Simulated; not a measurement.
Crystal: LiO.

```
CELL_PARAMETERS angstrom
2.53812 0.00000 0.00000
0.00000 2.53812 0.00000
0.00000 0.00000 2.53812
ATOMIC_POSITIONS crystal
O 0.00000 0.00000 0.00000
Li 0.50000 0.50000 0.50000
```

The cell comes from a database or a generator and needn't be the stable form of this composition.

Base run:

| Property | Result |
| --- | --- |
| Program | unnamed code |
| Functional | PBEsol |
| Potentials or basis | all-electron LAPW, scalar-relativistic |
| Cutoff | 237 eV |
| Density cutoff | 949 eV |
| Basis error allowed | 0.001 eV/atom |
| k mesh | 10 × 10 × 10 |
| Occupations | fermi-dirac, width 0.05 eV |
| Spin | no spin polarisation |

Its results: pressure -8.0 GPa.

Q: The run is repeated on the same cell with these changes: functional from PBEsol to LDA. What comes out?

A: Pressure -12.7 GPa.

LDA binds more tightly than PBEsol, so the same cell stands under less pressure.

Caveats: an odd number of electrons without spin polarisation forces a metal; a magnetic or distorted state may lie lower.

Not every run made on this cell is shown here.

Wall-clock times with 2 atoms in the input: LDA band structure, 4 s; PBEsol band structure, 4.1 s. They ran on one thread of Arm Neoverse V2. The times give a sense of scale, and aren't a controlled comparison. The hosts were shared, so the times are rough. The program was a development build.
